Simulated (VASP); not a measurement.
# LiBr (P6_3mc) in VASP: single point with PBE

Aim: the single point of LiBr with PBE.

All numbers are computed with VASP 6.6.1; they aren't measurements. Logs are shortened: lines on timing, memory, paths and dates and some standing lists are left out, and cuts for length are marked.

### Step 1. The crystal as given

The structure is hexagonal, space group P6_3mc (No. 186). The conventional cell has a = 4.140 Å, b = 4.140 Å, c = 6.693 Å, α = 90.00°, β = 90.00°, γ = 120.00°. Around Li (site symmetry 3m) lie 4 Br at 2.52 to 2.54 Å. Br (site symmetry 3m) has 4 Li at 2.52 to 2.54 Å as nearest neighbours.

The cell comes from a database or a generator and needn't be the stable form of this composition.

### Step 2. Single point, PBE

File INCAR:

```
PREC = Accurate
ENCUT = 520
EDIFF = 1E-7
ISMEAR = 0
SIGMA = 0.1
LREAL = False
LASPH = True
NELM = 100
ALGO = Normal
ISIF = 2
LWAVE = False
LCHARG = True
GGA = PE
LELF = True
LVHAR = True
NBANDS = 18
```

File KPOINTS:

```
Automatic mesh
0
Gamma
  6 6 4
```

File POSCAR:

```
LiBr
1.0
    4.1398709784      0.0000000000      0.0000000000
   -2.0699354892      3.5852334357      0.0000000000
    0.0000000000      0.0000000000      6.6932914900
Li Br
2 2
Direct
    0.6666666700      0.3333333300      0.8768752400
    0.3333333300      0.6666666700      0.3768752400
    0.6666666700      0.3333333300      0.4981227600
    0.3333333300      0.6666666700      0.9981227600
```

Potentials or basis: VASP PAW PBE potentials, release 64 (Li_sv, Br).

Run with:

```sh
cat potpaw_PBE.64/Li_sv/POTCAR potpaw_PBE.64/Br/POTCAR > POTCAR
mpirun -np 1 vasp_std > vasp.out
```

OUTCAR:

```text
PREC = Accurate
   ENCUT = 520
   EDIFF = 1E-7
   ISMEAR = 0
   LREAL = False
   LASPH = True
   NELM = 100
   ISIF = 2
   GGA = PE

 ion  position               nearest neighbor table
   1  0.667  0.333  0.877-   4 2.52   4 2.52   4 2.52   3 2.54
   2  0.333  0.667  0.377-   3 2.52   3 2.52   3 2.52   4 2.54
   3  0.667  0.333  0.498-   2 2.52   2 2.52   2 2.52   1 2.54
   4  0.333  0.667  0.998-   1 2.52   1 2.52   1 2.52   2 2.54

  LATTYP: Found a hexagonal cell.
 ALAT       =     4.1398709784
 C/A-ratio  =     1.6167874615

  Lattice vectors:

 A1 = (   4.1398709784,   0.0000000000,   0.0000000000)
 A2 = (  -2.0699354892,   3.5852334357,   0.0000000000)
 A3 = (   0.0000000000,   0.0000000000,   6.6932914900)

Analysis of symmetry for initial positions (statically):
=====================================================================
 Subroutine PRICEL returns:
 Original cell was already a primitive cell.

 Routine SETGRP: Setting up the symmetry group for a
 hexagonal supercell.

 Subroutine GETGRP returns: Found 12 space group operations
 (whereof  6 operations were pure point group operations)
 out of a pool of 24 trial point group operations.

The static configuration has the point symmetry C_3v.
 The point group associated with its full space group is C_6v.

Analysis of symmetry for dynamics (positions and initial velocities):
=====================================================================
 Subroutine PRICEL returns:
 Original cell was already a primitive cell.

 Routine SETGRP: Setting up the symmetry group for a
 hexagonal supercell.

 Subroutine GETGRP returns: Found 12 space group operations
 (whereof  6 operations were pure point group operations)
 out of a pool of 24 trial point group operations.

The dynamic configuration has the point symmetry C_3v.
 The point group associated with its full space group is C_6v.

 Subroutine INISYM returns: Found 12 space group operations
 (whereof  6 operations are pure point group operations),
 and found     1 'primitive' translations

----------------------------------------------------------------------------------------

                                     Primitive cell

  volume of cell :      99.3445

  direct lattice vectors                    reciprocal lattice vectors
[... 87 lines left out ...]
   EDIFF  = 0.1E-06   stopping-criterion for ELM
   LREAL  =      F    real-space projection
   EDIFFG = 0.1E-05   stopping-criterion for IOM
   NSW    =      0    number of steps for IOM
   IBRION =     -1    ionic relax: 0-MD 1-quasi-New 2-CG
   NFREE  =      0    steps in history (QN), initial steepest desc. (CG)
   ISIF   =      2    stress and relaxation
   ISYM   =      2    0-nonsym 1-usesym 2-fastsym
   POTIM  = 0.5000    time-step for ionic-motion
   TEBEG  =    0.0;   TEEND  =   0.0 temperature during run
   PSTRESS=    0.0 pullay stress
   NELECT =      20.0000    total number of electrons
   NUPDOWN=      -1.0000    fix difference up-down
   EMIN   =  10.00;   EMAX   =-10.00  energy-range for DOS
   EFERMI =   0.00;   METHOD = LEGACY
   ISMEAR =     0;   SIGMA  =   0.10  broadening in eV -4-tet -1-fermi 0-gaus
   EFERMI_NEDOS =   21; number of points for ismear=-14 and -15
   IALGO  =     38    algorithm
   IMIX   =      4    mixing-type and parameters
     AMIX     =   0.40;   BMIX     =  1.00
     AMIX_MAG =   1.60;   BMIX_MAG =  1.00
  volume/ion in A,a.u.               =      24.84       167.60
  Fermi-wavevector in a.u.,A,eV,Ry     =   0.959482  1.813158 12.525601  0.920606
  Thomas-Fermi vector in A             =   2.088682
   LORBIT       =      0    0 simple, 1 ext, 2 COOP (PROOUT), +10 PAW based schemes
   GGA     = PE    functional components
   LHFCALC =     F    Hartree Fock is set to
   AEXX    =    0.0000 exact exchange contribution
   IVDW    =     0    specifies the selected vdW correction
   LEPSILON=     F    determine dielectric tensor
   LRPA    =     F    only Hartree local field effects (RPA)
 non-spin polarized calculation
 Gauss-broadening in eV      SIGMA  =   0.10
  energy-cutoff  :      520.00
  volume of cell :       99.34
 maximum number of plane-waves:      2719
 NGX is ok and might be reduce to    32
   NGX = 15   NGY = 15   NGZ = 25

 number of electron      20.0000006 magnetization

 Free energy of the ion-electron system (eV)
  ---------------------------------------------------
  ext. energy  EPLUGINS =         0.00000000
  ---------------------------------------------------
  free energy    TOTEN  =       -13.39546990 eV

  energy without entropy =      -13.39546990  energy(sigma->0) =      -13.39546990

 E-fermi :  -0.6623     XC(G=0):  -7.5065

 val. band max:       -1.1819093309   @ k =   0.0000   0.0000   0.0000
 cond. band min:       3.8290036158   @ k =   0.0000   0.0000   0.0000
 fundamental gap:      5.0109129468
 Fermi energy:        -0.6623083356

 k-point     1 :       0.0000    0.0000    0.0000
  band No.  band energies     occupation
      1     -44.8866      2.00000
      2     -44.8860      2.00000
      3     -14.0687      2.00000
      4     -13.8060      2.00000
      5      -3.3354      2.00000
      6      -1.5685      2.00000
[... 418 lines left out ...]
      5      -2.8079      2.00000
      6      -2.8079      2.00000
[... 10 lines left out ...]
     17       9.8624      0.00000
     18       9.8624      0.00000

------------------------ aborting loop because EDIFF is reached ----------------------------------------

  FORCE on cell =-STRESS in cart. coord.  units (eV):
  Direction    XX          YY          ZZ          XY          YZ          ZX
  --------------------------------------------------------------------------------------
  -------------------------------------------------------------------------------------
  Total        0.4284249      0.4284249      0.3519909     -0.0000000      0.0000000      0.0000000
  in kB        6.9094154      6.9094154      5.6767270     -0.0000000      0.0000000      0.0000000
  external PRESSURE =       6.4985192 kB  Pullay stress =       0.0000000 kB

 VOLUME and BASIS-vectors are now :
 -----------------------------------------------------------------------------
  energy-cutoff  :      520.00
  volume of cell :       99.34
      direct lattice vectors                 reciprocal lattice vectors
     4.139870978  0.000000000  0.000000000     0.241553422  0.139460933  0.000000000
    -2.069935489  3.585233436  0.000000000     0.000000000  0.278921866  0.000000000
     0.000000000  0.000000000  6.693291490     0.000000000  0.000000000  0.149403324

 POSITION                                       TOTAL-FORCE (eV/Angst)
 -----------------------------------------------------------------------------------
      2.06994      1.19508      5.86918         0.000000      0.000000     -0.003789
     -0.00000      2.39016      2.52254        -0.000000     -0.000000     -0.003789
      2.06994      1.19508      3.33408        -0.000000      0.000000      0.003789
     -0.00000      2.39016      6.68073         0.000000      0.000000      0.003789
 -----------------------------------------------------------------------------------
    total drift:                                0.000004     -0.000003     -0.000583

  FREE ENERGIE OF THE ION-ELECTRON SYSTEM (eV)
  ---------------------------------------------------
  free  energy   TOTEN  =       -13.3954698996 eV

  energy  without entropy=      -13.3954698996  energy(sigma->0) =      -13.39546990
```

OSZICAR:

```text
N       E                     dE             d eps       ncg     rms          rms(c)
DAV:   1     0.127628630690E+03    0.12763E+03   -0.84207E+03   756   0.103E+03
DAV:   2     0.210637624080E+01   -0.12552E+03   -0.12084E+03   916   0.222E+02
DAV:   3    -0.130614372638E+02   -0.15168E+02   -0.15096E+02  1286   0.644E+01
DAV:   4    -0.134749743024E+02   -0.41354E+00   -0.41174E+00  1076   0.128E+01
DAV:   5    -0.135020963896E+02   -0.27122E-01   -0.27116E-01  1146   0.256E+00    0.257E+00
DAV:   6    -0.133731012386E+02    0.12900E+00   -0.20192E-01   894   0.203E+00    0.163E+00
DAV:   7    -0.133807572989E+02   -0.76561E-02   -0.13696E-01   948   0.167E+00    0.698E-01
DAV:   8    -0.133942311934E+02   -0.13474E-01   -0.17148E-02   880   0.820E-01    0.113E-01
DAV:   9    -0.133947681482E+02   -0.53695E-03   -0.53786E-04  1048   0.148E-01    0.640E-02
DAV:  10    -0.133954526061E+02   -0.68446E-03   -0.89658E-04   806   0.160E-01    0.231E-02
DAV:  11    -0.133954609123E+02   -0.83062E-05   -0.20108E-05  1238   0.252E-02    0.695E-03
DAV:  12    -0.133954686741E+02   -0.77618E-05   -0.39001E-06   844   0.114E-02    0.232E-03
DAV:  13    -0.133954701836E+02   -0.15095E-05   -0.24697E-06   866   0.857E-03    0.127E-03
DAV:  14    -0.133954700276E+02    0.15597E-06   -0.49662E-08   894   0.166E-03    0.400E-04
DAV:  15    -0.133954698960E+02    0.13166E-06   -0.10377E-08   560   0.791E-04    0.216E-04
DAV:  16    -0.133954698996E+02   -0.36487E-08   -0.34093E-09   464   0.366E-04
   1 F= -.13395470E+02 E0= -.13395470E+02  d E =-.753211E-15
```

stdout:

```text
POSCAR found type information on POSCAR LiBr
 POSCAR found :  2 types and       4 ions
 scaLAPACK will be used
 LDA part: xc-table for (Slater+PW92), standard interpolation
 POSCAR, INCAR and KPOINTS ok, starting setup
 FFT: planning ... GRIDC
 FFT: planning ... GRID_SOFT
 FFT: planning ... GRID
 WAVECAR not read
 entering main loop
```

It took 18 s on 1 thread of Intel Xeon 6975P-C (Granite Rapids), shared host; peak memory 0.21 GiB.

Results:

| Item | Value |
| --- | --- |
| Free energy | -13.3955 eV |
| Largest force | 0.004 eV/Å |
| Band gap on the k mesh | 5.01 eV, direct |

Forces on the atoms (eV/Å):
```
Li   0.000  0.000 -0.004
Li   0.000  0.000 -0.004
Br   0.000  0.000  0.004
Br   0.000  0.000  0.004
```

Caveat: the cutoff is under 1.25 times the usual one of these potentials, so pressure, stress and relaxed cells hold a basis-set (Pulay) error.
